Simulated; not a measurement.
The system is Te2W.

```xyz
12
Lattice="3.4960 0.0000 0.0000 0.0000 6.2820 0.0000 0.0000 0.0000 14.0700" Properties=species:S:1:pos:R:3 pbc="T T T"
W     0.0000    5.6569    7.0350
W     1.7480    0.6251    0.0000
W     1.7480    3.4011    7.2446
W     0.0000    2.8809    0.2096
Te    1.7480    5.0269    5.0652
Te    0.0000    1.2551   12.1002
Te    0.0000    5.3504    1.5575
Te    1.7480    0.9316    8.5925
Te    1.7480    2.2358    2.1823
Te    0.0000    4.0462    9.2173
Te    0.0000    1.8475    5.6772
Te    1.7480    4.4345   12.7122
```

* Program: an electronic-structure code
* Task: relaxation of cell and atoms
* Functional: PBE
* Dispersion: D3(BJ)
* Potentials or basis: built-in PAW
* Cutoff: 420 eV (not typed: the program's choice for these potentials)
* k mesh: 8 × 5 × 2
* Occupations: fermi-dirac, width 0.05 eV
* Spin: no spin polarisation

At the start: volume 25.75 Å³/atom.

Problem. Where does the relaxation end?

Solution. It ends after 5 steps and the volume is 24.72 Å³/atom (-4.0 %); space group Pmn2_1 (No. 31, to 0.05 Å).

The path:
| step | energy change (eV) | largest force (eV/Å) | volume (Å³) |
| --- | --- | --- | --- |
| 1 | 0.0000 | 0.2223 | 309.00 |
| 2 | -0.0547 | 0.0433 | 301.28 |
| 3 | -0.0664 | 0.0967 | 296.61 |
| 4 | -0.0683 | 0.0099 | 296.67 |
| 5 | -0.0656 | 0.0100 | 296.67 |

Final structure:
```yaml
crystal:
  lattice:
    - [3.49176, 0.00000, 0.00000]
    - [0.00000, 6.27133, 0.00000]
    - [0.00000, 0.00000, 13.54766]
  atoms:
    - { symbol: W, position: [0.00000, 0.89597, 0.49952] }
    - { symbol: W, position: [0.50000, 0.10403, 0.99952] }
    - { symbol: W, position: [0.50000, 0.54064, 0.51532] }
    - { symbol: W, position: [0.00000, 0.45936, 0.01532] }
    - { symbol: Te, position: [0.50000, 0.79872, 0.35304] }
    - { symbol: Te, position: [0.00000, 0.20128, 0.85304] }
    - { symbol: Te, position: [0.00000, 0.85516, 0.11341] }
    - { symbol: Te, position: [0.50000, 0.14484, 0.61341] }
    - { symbol: Te, position: [0.50000, 0.35886, 0.16183] }
    - { symbol: Te, position: [0.00000, 0.64114, 0.66183] }
    - { symbol: Te, position: [0.00000, 0.29151, 0.40107] }
    - { symbol: Te, position: [0.50000, 0.70849, 0.90107] }
```

Caveat: the plane-wave basis is chosen anew once the cell has moved, so the energies of steps on either side of that aren't comparable.

Run time: the PBE+D3(BJ) cell relaxation behind this (12 atoms in its input) took 5.3 min on 4 threads of Intel Xeon at 2.5 GHz (Skylake/Cascade Lake), with a peak memory of 1.5 GiB. Launch command: `dft run input.yaml --threads 4 --pin off --max-ram 11264MiB --backend cpu --events-out ev --progress --plain --runs-dir out`. The host was shared, and the program was a development build.
